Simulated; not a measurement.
Input and command of a calculation (plane waves; scalar-relativistic PAW potentials unless the input names others):

```yaml
crystal:
  lattice:
    - [0.0, 2.4413359, 2.4413359]
    - [2.4413359, 0.0, 2.4413359]
    - [2.4413359, 2.4413359, 0.0]
  atoms:
    - { symbol: Be, position: [0.25, 0.25, 0.25] }
    - { symbol: Be, position: [0.75, 0.75, 0.75] }
    - { symbol: B, position: [0.0, 0.0, 0.0] }
basis:
  ecutwfc: 420
kpoints:
  mp_grid: { grid: [1, 1, 1] }
hamiltonian:
  xc: pbe
scf:
  occupations: { method: gaussian, width: 0.1 }
  max_iter: 75
output:
  forces: true
  eigenvalues: true
  stress: true
```

```bash
dft run input.yaml --threads 1 --pin off --max-ram 1331MiB --backend cpu --events-out ev --progress --plain --runs-dir out
```

Abridged log:
```
Pseudopotentials: kind: paw
Pseudopotential: Be, paw, valence charge 2, recommended cutoff 420 eV (normal)
Pseudopotential: B, paw, valence charge 3, recommended cutoff 420 eV (normal)
Functional definition: PBE
Crystal: 3 atoms, lattice volume = 29.101 Å³
Basis set: ecut = 420 eV, 537 PW (Γ), exchange–correlation on 48×48×48 points (8 copies of the dense FFT grid, shifted against one another)
Bands: 8, of which v1, the nominal top of the filled ones, is band 4 counted from 1 (3 counted from 0)
Symmetry: 48 space group operations
Space group: Fm-3m (ITA 225), of the structure as read, at distance tolerance 3.1e-5 Å
k-points: 1
Initial density: superposition of atomic densities (neutral atoms: chi_scale 0, normalization atom), corrected by the library's trained network
Initial wavefunctions: pseudopotential atomic-orbital guess
Functional: x = pbe(κ = 0.804, μ = 0.21951497), c = pbe(β = 0.06672455)
SCF iter   1: F=—  HF=-321.899669 eV  |F-HF|=—  |Δ(HF+E_count)|=         —  Δρ=1.43e-1  dr2=8.93e0  ethr=1.77e-3  ⟨swp⟩=5.0  Hψ=58  notcnv=0
SCF iter   2: F=—  HF=-322.944896 eV  |F-HF|=—  |Δ(HF+E_count)|=    1.05e0  Δρ=2.50e-1  dr2=2.71e1  ethr=1.77e-3  ⟨swp⟩=4.0  Hψ=29  notcnv=0  recentre
SCF iter   3: F=—  HF=-319.916378 eV  |F-HF|=—  |Δ(HF+E_count)|=    3.03e0  Δρ=9.69e-2  dr2=4.10e0  ethr=1.77e-3  ⟨swp⟩=3.0  Hψ=19  notcnv=0
SCF iter   4: F=—  HF=-319.347101 eV  |F-HF|=—  |Δ(HF+E_count)|=   5.69e-1  Δρ=1.30e-1  dr2=7.25e0  ethr=1.77e-3  ⟨swp⟩=2.0  Hψ=15  notcnv=0
SCF iter   5: F=—  HF=-319.349815 eV  |F-HF|=—  |Δ(HF+E_count)|=   2.71e-3  Δρ=7.76e-2  dr2=2.58e0  ethr=1.77e-3  ⟨swp⟩=2.0  Hψ=15  notcnv=0
SCF iter   6: F=—  HF=-319.280792 eV  |F-HF|=—  |Δ(HF+E_count)|=   6.90e-2  Δρ=6.86e-2  dr2=2.03e0  ethr=1.77e-3  ⟨swp⟩=1.0  Hψ=8  notcnv=0
SCF iter   7: F=—  HF=-319.189287 eV  |F-HF|=—  |Δ(HF+E_count)|=   9.15e-2  Δρ=8.63e-3  dr2=3.05e-2  ethr=1.77e-3  ⟨swp⟩=2.0  Hψ=11  notcnv=0
SCF iter   8: F=—  HF=-319.190572 eV  |F-HF|=—  |Δ(HF+E_count)|=   1.28e-3  Δρ=1.20e-2  dr2=6.16e-2  ethr=4.36e-4  ⟨swp⟩=1.0  Hψ=8  notcnv=0
SCF iter   9: F=—  HF=-319.188995 eV  |F-HF|=—  |Δ(HF+E_count)|=   1.58e-3  Δρ=5.69e-4  dr2=1.39e-4  ethr=4.36e-4  ⟨swp⟩=1.0  Hψ=8  notcnv=0
SCF iter  10: F=—  HF=-319.188998 eV  |F-HF|=—  |Δ(HF+E_count)|=   3.02e-6  Δρ=3.78e-4  dr2=6.15e-5  ethr=1.99e-6  ⟨swp⟩=1.0  Hψ=8  notcnv=0
SCF iter  11: F=—  HF=-319.189030 eV  |F-HF|=—  |Δ(HF+E_count)|=   3.23e-5  Δρ=1.73e-4  dr2=1.29e-5  ethr=8.79e-7  ⟨swp⟩=1.0  Hψ=8  notcnv=0
SCF iter  12: F=—  HF=-319.189030 eV  |F-HF|=—  |Δ(HF+E_count)|=   3.14e-7  Δρ=2.25e-5  dr2=2.19e-7  ethr=1.84e-7  ⟨swp⟩=1.0  Hψ=8  notcnv=0
SCF iter  13: F=-319.189030 eV  HF=-319.189030 eV  |F-HF|=4.90e-10  |Δ(HF+E_count)|=   4.74e-9  Δρ=1.33e-6  dr2=7.30e-10  ethr=1.43e-9  ⟨swp⟩=3.0  Hψ=23  notcnv=0
SCF 1 converged in 13 iterations: F = -319.189030 eV  dr2 = 7.30e-10
SCF converged after 13 iterations
Free energy (F): -319.189030 eV
Harris-Foulkes:  -319.189030 eV  (|F-HF|=4.90e-10)
Internal energy: -318.913696 eV  (E = F + TS)
E sigma→0 (E₀):  -319.051363 eV
Entropy (-TS):   -0.275334 eV (-91.778 meV/atom)
Fermi energy:    9.141683 eV
--- Forces (eV/Å), atoms counted from 1 ---
  atom   1  Be     0.00000000     0.00000000     0.00000000
  atom   2  Be     0.00000000     0.00000000     0.00000000
  atom   3  B      0.00000000     0.00000000     0.00000000
--- Stress (GPa, compression-positive) ---
       57.940727       0.000000       0.000000
        0.000000      57.940727       0.000000
        0.000000       0.000000      57.940727
  P = ⅓ Tr σ = 57.9407 GPa (579.407 kbar)
```

What should be changed?

The fault is one k-point for a small cell (kpoints.mp_grid.grid: [14, 14, 14] → [1, 1, 1], the first being the value of the sound run). Setting it back cures it. The run converged all the same, with an energy at zero smearing 7.3 eV/atom above the reference's, pressure 57.94 GPa, largest force 0.000 eV/Å, no gap on the mesh, so convergence alone doesn't show that an input is right. A reference run from the same start on usual settings converged with pressure -20.66 GPa, largest force 0.000 eV/Å, no gap on the mesh.

Of two timed runs behind this (inputs of 3 atoms), the shorter needed 0.37 s of wall time and the longer 1.9 s, on one thread (processor not recorded). For example: PBE single point, 1.9 s. The program was a development build.
